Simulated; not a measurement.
EuGe2 under several functionals and dispersion corrections (calculated)

Starting cell:

```yaml
crystal:
  lattice:
    - [4.12486, 0.00000, 0.00000]
    - [-2.06243, 3.57223, 0.00000]
    - [0.00000, 0.00000, 4.78991]
  atoms:
    - { symbol: Eu, position: [0.00000, 0.00000, 0.00000] }
    - { symbol: Ge, position: [0.66667, 0.33333, 0.59693] }
    - { symbol: Ge, position: [0.33333, 0.66667, 0.40307] }
```

Plane waves and PAW, scalar-relativistic (no spin–orbit coupling), 6×6×6 k-mesh. Spin-polarised, started with parallel moments of up to 7.6 μB. In the setting of the table the starting cell (space group P-3m1) has 4.125 × 4.125 × 4.790 Å, angles 90.0 / 90.0 / 120.0°. Each functional was followed to zero pressure with shape and atoms relaxed, then fitted over four more volumes within ±4 % of it.

Problem. Order the functionals by equilibrium volume, smallest first.
A. PBEsol +U (Eu: 6.0 eV)
B. BLYP + D3(BJ) +U (Eu: 6.0 eV)
C. r2SCAN + rVV10 +U (Eu: 4.0 eV)
D. LDA +U (Eu: 6.0 eV)
E. PBEsol + D3(BJ) +U (Eu: 6.0 eV)

Solution. E (22.33 Å³/atom), D (22.60 Å³/atom), A (23.48 Å³/atom), C (23.95 Å³/atom), B (24.18 Å³/atom).

Problem. What are the cells and stiffnesses?

Solution. 
| functional | V0 (Å³/atom) | cell | B0 (GPa) | B′ from the pressures | gap on the mesh | largest moment in an atom's sphere (μB) | cutoff (eV) |
| --- | --- | --- | --- | --- | --- | --- | --- |
| PBEsol + D3(BJ) +U (Eu: 6.0 eV) | 22.33 | 4.078 × 4.078 × 4.650 Å, angles 90.0 / 90.0 / 120.0° | 53 | – | zero (metallic on this mesh) | 6.85 | 420 |
| LDA +U (Eu: 6.0 eV) | 22.60 | 4.080 × 4.080 × 4.705 Å, angles 90.0 / 90.0 / 120.0° | 55 | – | zero (metallic on this mesh) | 6.86 | 420 |
| r2SCAN + rVV10 +U (Eu: 4.0 eV) | 23.95 | 4.114 × 4.114 × 4.904 Å, angles 90.0 / 90.0 / 120.0° | 54 | 3.4 | zero (metallic on this mesh) | 6.91 | 500 |
| BLYP + D3(BJ) +U (Eu: 6.0 eV) | 24.18 | 4.129 × 4.129 × 4.914 Å, angles 90.0 / 90.0 / 120.0° | 51 | 3.7 | zero (metallic on this mesh) | 6.89 | 420 |
| PBEsol +U (Eu: 6.0 eV) | 23.48 | 4.121 × 4.121 × 4.789 Å, angles 90.0 / 90.0 / 120.0° | 51 | – | zero (metallic on this mesh) | 6.87 | 420 |

The volumes span 8.3 %, from PBEsol + D3(BJ) +U (Eu: 6.0 eV) to BLYP + D3(BJ) +U (Eu: 6.0 eV). The stiffness doesn't follow the volume steadily: stiffest LDA +U (Eu: 6.0 eV) (55 GPa at 22.60 Å³/atom), softest BLYP + D3(BJ) +U (Eu: 6.0 eV) (51 GPa at 24.18 Å³/atom) and PBEsol +U (Eu: 6.0 eV) (51 GPa at 23.48 Å³/atom), yet r2SCAN + rVV10 +U (Eu: 4.0 eV) is stiffer than PBEsol +U (Eu: 6.0 eV) in a larger cell (54 against 51 GPa). B′ is left blank where a third-order fit to these five points leaves it in doubt. Pairwise dispersion terms leave out the screening by a metal's electrons, and so tend to pull metals in too far. Adding D3(BJ) to PBEsol pulls the cell in by 4.9 %.

Caveats: filled bands differ between k-points; not tested for a lower state; only parallel moments were run, and the real order may differ; state of the open shells carried from another run; the structure was taken from the Materials Project database, whose cells are computed, and wasn't matched to a measured crystal.

Points behind the fit for PBEsol + D3(BJ) +U (Eu: 6.0 eV):

```json
{"V (Å³/atom)": "21.428", "E − Emin (meV/atom)": "6.42", "P (GPa)": "2.45"}
{"V (Å³/atom)": "21.875", "E − Emin (meV/atom)": "1.50", "P (GPa)": "1.13"}
{"V (Å³/atom)": "22.321", "E − Emin (meV/atom)": "0.00", "P (GPa)": "0.07"}
{"V (Å³/atom)": "22.768", "E − Emin (meV/atom)": "1.32", "P (GPa)": "-1.02"}
{"V (Å³/atom)": "23.214", "E − Emin (meV/atom)": "5.47", "P (GPa)": "-1.97"}
```

Run times: 33 of the runs behind this (inputs of 3 atoms) took 3.5 to 44 s of wall time each (median 15 s), on 4 threads of Arm Neoverse V1. Among them: PBE+U single point (2 runs), 3.5 to 4 s each; PBEsol+U fixed-volume relaxation (6 runs), 8.3 to 17 s each; LDA+U fixed-volume relaxation (6 runs), 8.2 to 16 s each; PBE+U fixed-volume relaxation, 44 s. Launch command: `dft run input.yaml --threads 4 --pin off --max-ram 6144MiB --backend cpu --events-out ev --progress --plain --runs-dir out`. The times give a sense of scale, and aren't a controlled comparison. The hosts were shared, so the times are rough. The program was a development build.
